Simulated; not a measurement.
Computed with an electronic-structure code, DFT PBE, scalar-relativistic, plane waves, PAW.

Cutoff 420 eV; k points 9×9×9 on the computed 4-atom cell (Γ-centred); Gaussian smearing, width 0.02 eV; no spin polarisation.

```yaml
crystal:
  lattice:
    - [2.02465, 1.16893, 6.77372]
    - [-2.02465, 1.16893, 6.77372]
    - [0.00000, -2.33786, 6.77372]
  atoms:
    - { symbol: Cd, position: [0.00000, 0.00000, 0.00000] }
    - { symbol: Pb, position: [0.50000, 0.50000, 0.50000] }
    - { symbol: S, position: [0.75196, 0.75196, 0.75196] }
    - { symbol: S, position: [0.24804, 0.24804, 0.24804] }
```

(1) Is this geometry at equilibrium? Which atom feels the largest force?

(2) Give all forces and the stress.

Spin–orbit coupling is left out, which can shift energies with elements as heavy as these.

Results:

(1) It isn't. Atom 3 (S) feels (0.00, 0.00, -1.38) eV/Å, 1.375 eV/Å in size, and symmetry-related atoms feel the same size.

(2)
```tsv
atom	Fx	Fy	Fz
Cd1	0.000	0.000	0.000
Pb2	0.000	0.000	0.000
S3	0.000	0.000	-1.375
S4	0.000	0.000	1.375
```
Stress (GPa, compression positive):
```
 1.28  0.00  0.00
 0.00  1.28  0.00
 0.00  0.00 -0.94
```

The PBE single point behind this (4 atoms in its input) took 12 s of wall time on one thread (processor not recorded). The command was `dft run input.yaml --threads 1 --pin off --max-ram 1331MiB --backend cpu --events-out ev --progress --plain --runs-dir out`. The program was a development build.
